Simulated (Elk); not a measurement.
# CuI (Marshite) under changes of volume

One of the cells (28.417 Å³/atom); the others are scaled copies at fixed shape and fractional positions:

```
CELL_PARAMETERS angstrom
0.00000 3.05158 3.05158
3.05158 0.00000 3.05158
3.05158 3.05158 0.00000
ATOMIC_POSITIONS crystal
I 0.00000 0.00000 0.00000
Cu 0.75000 0.75000 0.75000
```

- Program: Elk 11.2.3 (patched build)
- Functional: PBEsol
- Potentials or basis: APW+lo converged
- rgkmax: 10
- k mesh: 8 × 8 × 8
- Occupations: fermi-dirac, width 0.05 eV
- Spin: no spin polarisation

| volume (Å³/atom) | energy over the lowest point (meV/atom) | gap on the mesh (eV) |
| --- | --- | --- |
| 26.188 | 0.00 | 1.17 |
| 26.745 | ? | ? |
| 27.302 | 6.52 | 1.06 |
| 28.417 | 24.39 | 0.96 |
| 28.974 | 36.71 | 0.91 |
| 29.531 | 50.85 | 0.87 |

Question: What does the run at 26.745 Å³/atom give?

Answer: Energy over the lowest point 1.66 meV/atom; gap on the mesh 1.11 eV.

Worked out: A Birch-Murnaghan fit of order 3 (a polynomial in V^(-2/3)) to the other rows has its minimum at 26.21 Å³/atom with B0 = V·E''(V) = 50 GPa and B' = 5.4. It gives 1.64 meV/atom at 26.745 Å³/atom, against the run's 1.66. A straight line through the other rows of the gap, of slope -2.51 eV per unit of ln V (its deformation potential), gives 1.11 eV, against the run's 1.11.

Energies are extrapolated to zero smearing.

Caveats: spin-orbit coupling is left out, which moves the levels of the heavy elements; some core charge leaks from the spheres.

Run times: 6 timed runs behind this (PBEsol equation of state; inputs of 2 atoms) took 2.4 to 3.1 min of wall time each (median 2.9 min), on 4 threads of AMD EPYC 7571. Launch command: `OMP_NUM_THREADS=4 elk`. The hosts were shared with other jobs, which can slow a run.
